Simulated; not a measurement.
Set up this calculation, as the native input.

| Quantity | Value |
| --- | --- |
| Task | single point |
| Functional | PBE |
| Potentials or basis | built-in PAW |
| Cutoff | 420 eV (not typed: the program's choice for these potentials) |
| k mesh | 8 × 8 × 5 |
| Occupations | fermi-dirac, width 0.05 eV |
| Spin | collinear spin, ferromagnetic start |
| Starting moments | [6.0, 0.0, 0.0, 0.0, 0.0] μB |
| Fixed moment | 6 μB |

MnH2O2 (Pyrochroite):

```
Mn O H
1.0
     3.25000    0.00000    0.00000
    -1.62500    2.81458    0.00000
     0.00000    0.00000    4.48000
Mn O H
1 2 2
Direct
  0.00000 0.00000 0.00000
  0.66667 0.33333 0.77400
  0.33333 0.66667 0.22600
  0.66667 0.33333 0.55400
  0.33333 0.66667 0.44600
```

The input as run:

input.yaml

```yaml
crystal:
  lattice:
    - [3.25, 0.0, 0.0]
    - [-1.625, 2.8145825623, 0.0]
    - [0.0, 0.0, 4.48]
  atoms:
    - { symbol: Mn, position: [0.0, 0.0, 0.0], spin: 6.0 }
    - { symbol: O, position: [0.6666666667, 0.3333333333, 0.774] }
    - { symbol: O, position: [0.3333333333, 0.6666666667, 0.226] }
    - { symbol: H, position: [0.6666666667, 0.3333333333, 0.554] }
    - { symbol: H, position: [0.3333333333, 0.6666666667, 0.446] }
hamiltonian:
  xc: pbe
  pseudopotentials: { kind: paw }
magnetization:
  spin_polarized: true
  initial_magnetization: 6.0
  spin_locking: { lock_magnetization: hard }
kpoints:
  mp_grid: { grid: [8, 8, 5] }
scf:
  occupations: { method: fermi_dirac, width: 0.05 }
  lower_state_search: "off"
output:
  forces: true
  stress: true
  eigenvalues: true
```

Potentials or basis: built-in PAW.

The run is started by

```sh
$ dft run input.yaml --threads 2 --pin off --max-ram 5632MiB --backend cpu --events-out ev --progress --plain --runs-dir out
```

It gave:

```
Pressure        : 24.2 GPa
Largest force   : 0.447 eV/Å
Net moment      : 6.00 μB per cell
Absolute moment : 6.00 μB per cell
Site moments    : Mn +4.15; O +0.18; H +0.01 μB
```

Caveat: the pressure holds a Pulay correction of +0.8 GPa for the finite cutoff; the total moment is fixed, so each spin has its own Fermi level; a cell with one magnetic atom can't hold antiferromagnetic order, which such compounds often take; the thresholds are loose for stress.

Run time: 2.6 s on 2 threads of Intel(R) Xeon(R) Platinum 8259CL CPU @ 2.50GHz (Skylake/Cascade Lake), on a shared host, peak memory 0.41 GiB.
